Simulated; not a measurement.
# Bands of ZrV$_{2}$

```
Zr V
1.0
     0.00000    3.71950    3.71950
     3.71950    0.00000    3.71950
     3.71950    3.71950    0.00000
Zr V
2 4
Direct
  0.50000 0.50000 0.50000
  0.75000 0.75000 0.75000
  0.12500 0.12500 0.12500
  0.62500 0.12500 0.12500
  0.12500 0.12500 0.62500
  0.12500 0.62500 0.12500
```

Atoms are numbered in the order listed.

The cell comes from COD entry 1539828, which wasn't checked; take it as a given geometry.

The calculation used an electronic-structure code, DFT, PBE, all-electron LAPW, scalar-relativistic.

The runs use a Γ-centred 7×7×7 k mesh, Fermi–Dirac smearing of 0.03 eV, basis error target 1 meV/atom, spin-polarised from start moments V3 1.5, V4 1.5, V5 1.5, V6 1.5 μB (the moments died away, and the run ended non-magnetic).

Points in fractions of the reciprocal vectors of this cell: Γ (0, 0, 0), X (0.5, 0, 0.5), U (0.625, 0.25, 0.625), K (0.375, 0.375, 0.75), L (0.5, 0.5, 0.5), W (0.5, 0.25, 0.75). The path joins them by straight lines in the order Γ–X–U–K–Γ–L–W–X; legs that retrace an earlier one aren't tabulated. Energies are in eV from the Fermi level.

Task: Metal or insulator at this level of theory?

Result: No gap opens: metallic or semimetallic.

Task: Tabulate bands 53 to 59, counted from the lowest band of the run, along the path.

Result: 
```csv
k (1/Å),point,band 53,band 54,band 55,band 56,band 57,band 58,band 59
0.00,Γ,-0.45,-0.45,0.37,0.37,0.37,1.49,1.49
0.21,,-0.47,-0.24,0.07,0.31,0.31,1.45,1.48
0.42,,-0.45,-0.30,-0.13,0.07,0.07,1.01,1.25
0.63,,-0.43,-0.38,-0.38,-0.38,-0.20,0.28,0.88
0.84,X,-0.40,-0.40,-0.32,-0.32,-0.05,-0.05,0.57
0.92,,-0.44,-0.38,-0.33,-0.21,-0.07,-0.04,0.56
0.99,,-0.44,-0.36,-0.33,-0.12,-0.06,-0.01,0.55
1.07,,-0.42,-0.37,-0.27,-0.15,0.01,0.06,0.53
1.14,U,-0.39,-0.37,-0.20,-0.16,-0.01,0.14,0.53
1.27,,-0.42,-0.41,-0.13,-0.10,0.07,0.14,0.54
1.40,,-0.48,-0.40,-0.11,-0.03,0.10,0.20,0.49
1.53,,-0.42,-0.41,-0.13,-0.10,0.07,0.14,0.54
1.66,K,-0.39,-0.37,-0.20,-0.16,-0.01,0.14,0.53
1.88,,-0.38,-0.26,-0.26,-0.19,0.14,0.22,0.86
2.11,,-0.39,-0.23,-0.15,0.12,0.12,0.82,1.34
2.33,,-0.41,-0.23,0.14,0.21,0.31,1.45,1.48
2.56,Γ,-0.45,-0.45,0.37,0.37,0.37,1.49,1.49
2.74,,-0.35,-0.35,0.22,0.29,0.29,1.48,1.50
2.92,,-0.25,-0.25,-0.11,0.19,0.19,1.14,1.53
3.10,,-0.32,-0.29,-0.29,0.18,0.18,0.41,1.65
3.29,L,-0.29,-0.25,-0.25,-0.03,0.13,0.13,1.78
3.44,,-0.33,-0.32,-0.23,-0.08,0.06,0.12,1.41
3.59,,-0.42,-0.24,-0.22,-0.18,-0.02,0.11,0.93
3.74,,-0.48,-0.40,-0.11,-0.03,0.10,0.20,0.49
3.89,W,-0.54,-0.54,0.05,0.05,0.16,0.16,0.54
3.99,,-0.48,-0.48,0.02,0.02,0.07,0.07,0.59
4.10,,-0.44,-0.44,-0.08,-0.08,-0.03,-0.03,0.62
4.20,,-0.43,-0.43,-0.22,-0.22,-0.05,-0.05,0.60
4.31,X,-0.40,-0.40,-0.32,-0.32,-0.05,-0.05,0.57
```

The run behind this (6 atoms in its input) took 76 s (wall time) on 2 threads (processor not recorded). The program was a development build.
